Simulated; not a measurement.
# Zn: a jump of N

Method: DFT PBE, scalar-relativistic, plane waves, PAW. (420 eV cutoff, 4×4×4 k-mesh, shifted by half a step, Gaussian smearing of 0.10 eV, no spin polarisation)

Host crystal, relaxed:

```
Zn
1.0
     0.00000    1.96440    1.96440
     1.96440    0.00000    1.96440
     1.96440    1.96440    0.00000
Zn
1
Direct
  0.00000 0.00000 0.00000
```

In a supercell of 16 host sites, interstitial N hops to an equivalent place, moving 1.96 Å between the relaxed ends. Climbing-image nudged elastic band at fixed cell with images 0 (start) to 6 (end), the path measured over all atoms, converged to 0.05 eV/Å; the order of the saddle wasn't checked, and the small cell leaves errors of about a tenth of an eV. At the top the atom squeezes straight between two others, where symmetry can hold a band on a ridge, so a bent path, such as one by way of a neighbouring hole, may have a much lower barrier.

Supercell rows in host cell vectors: 1 1 1; 1 -3 1; 1 1 -3. N was set at (0.250, 0.250, 0.250) of the host cell.

At the relaxed start N has 4 Zn at 1.92 Å.

A cell with an odd number of electrons and no spin polarisation is a metal by construction and may be lower with spin.

Question: How high is the barrier, and where does the atom pass?

Answer: 0.66 eV at image 3, where N has 2 Zn at 1.90 Å, 4 Zn at 2.28 Å.

Cost: 1 run of about 72 core-minutes, on Arm Neoverse V1 (shared hosts).